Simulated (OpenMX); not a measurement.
Crystal: KI.

```
I K
1.0
     4.29120    0.00000    0.00000
     0.00000    4.29120    0.00000
     0.00000    0.00000    4.29120
I K
1 1
Direct
  0.50000 0.50000 0.50000
  0.00000 0.00000 0.00000
```

Measurements of this composition are mostly on another form, of space group No. 225.

| Property | Result |
| --- | --- |
| Program | OpenMX 3.8.5 |
| Task | single point |
| Functional | PBE |
| Potentials or basis | OpenMX 2013 PBE set, I7.0-s3p2d2f1, K10.0-s3p2d1, grid cutoff 300 Ry |
| k mesh | 7 × 7 × 7 |
| Occupations | fermi-dirac, width 0.05 eV |
| Spin | no spin polarisation |

On this cell: pressure 0.6 GPa; largest force zero by symmetry; band gap on the k mesh 3.62 eV, indirect (least direct gap 3.95 eV).

The same run follows on a disturbed copy (atoms moved at random, drawn with an rms of 0.05 Å):

```
I K
1.0
     4.29120    0.00000    0.00000
     0.00000    4.29120    0.00000
     0.00000    0.00000    4.29120
I K
1 1
Cartesian
  2.1775 2.0889 2.1142
  0.0077 0.0297 0.0412
```

Task: What does the disturbed cell give?

Result: The energy moves by +2.5 meV/atom; pressure 0.6 GPa; largest force 0.085 eV/Å; band gap on the k mesh 3.62 eV, indirect (least direct gap 3.95 eV).

Forces in eV/Å, atoms in the order of the input:
```
I   -0.019  0.062  0.054
K    0.018 -0.064 -0.052
```

Caveats: spin-orbit coupling is left out, which moves the levels of the heavy elements; an odd mesh through Γ misses points on the zone boundary, where band edges often lie; the basis of atomic orbitals isn't converged, which shifts pressures, moduli and gaps.

Of two timed runs behind this (PBE single point; inputs of 2 atoms), the shorter took 79 s of wall time and the longer 84 s, on one thread of Arm Neoverse V1. Launch command: `openmx KI.dat -nt 1 > KI.std`. The hosts were shared with other jobs, which can slow a run.
